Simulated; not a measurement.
## Straining YHSe

Level of theory: DFT PBE, scalar-relativistic, plane waves, PAW. Run with 420 eV cutoff, 9×9×8 k-mesh, Gaussian smearing of 0.02 eV, no spin polarisation.

The relaxed crystal:

```xyz
3
Lattice="3.8443 0.0000 0.0000 -1.9221 3.3292 0.0000 0.0000 0.0000 3.9169" Properties=species:S:1:pos:R:3 pbc="T T T"
Y     0.0000    0.0000    0.0000
H     0.0000    2.2195    0.0000
Se    1.9221    1.1097    1.9585
```

Deformation: biaxial strain in the a-b plane, with the length and tilt of c and the atoms relaxed, all within the symmetry that the strain leaves. Energies are extrapolated to zero smearing. Gaps are Kohn–Sham gaps over the whole zone.

| strain (%) | ΔE (meV/atom) | a (Å) | b (Å) | c (Å) | gap (eV) |
| --- | --- | --- | --- | --- | --- |
| -3.0 | 20.3 | 3.729 | 3.729 | 3.964 | 2.03 |
| -2.0 | 8.8 | 3.767 | 3.767 | 3.948 | 1.85 |
| -1.0 | 2.2 | 3.806 | 3.806 | 3.932 | 1.69 |
| +0.0 | 0.0 | 3.844 | 3.844 | 3.917 | 1.54 |
| +1.0 | 2.1 | 3.883 | 3.883 | 3.902 | 1.40 |
| +2.0 | 8.1 | 3.921 | 3.921 | 3.888 | 1.27 |
| +3.0 | 17.8 | 3.960 | 3.960 | 3.875 | 1.15 |

Q: What stiffness (1/V) d²E/dε² at zero strain does a cubic fit over all points give?

A: A cubic fit gives (1/V) d²E/dε² = 406 GPa at zero strain (twice the biaxial modulus).

Q: How does the free axis c answer a small strain?

A: Between the innermost points its strain is -0.38 times the applied one.

Q: How fast does the gap move with strain on either side?

A: -150 meV per percent on the compressed side and -140 meV per percent on the stretched side; it is indirect at -1.0 %, indirect at zero and indirect at +1.0 %.

Run times: 14 of the runs behind this (inputs of 3 atoms) took 6.3 to 25 s of wall time each (median 11 s), on one thread (processor not recorded). Of these: PBE single point, 6.3 s; PBE cell relaxation (6 runs), 22 to 25 s each. This isn't a like-for-like benchmark. The program was a development build.
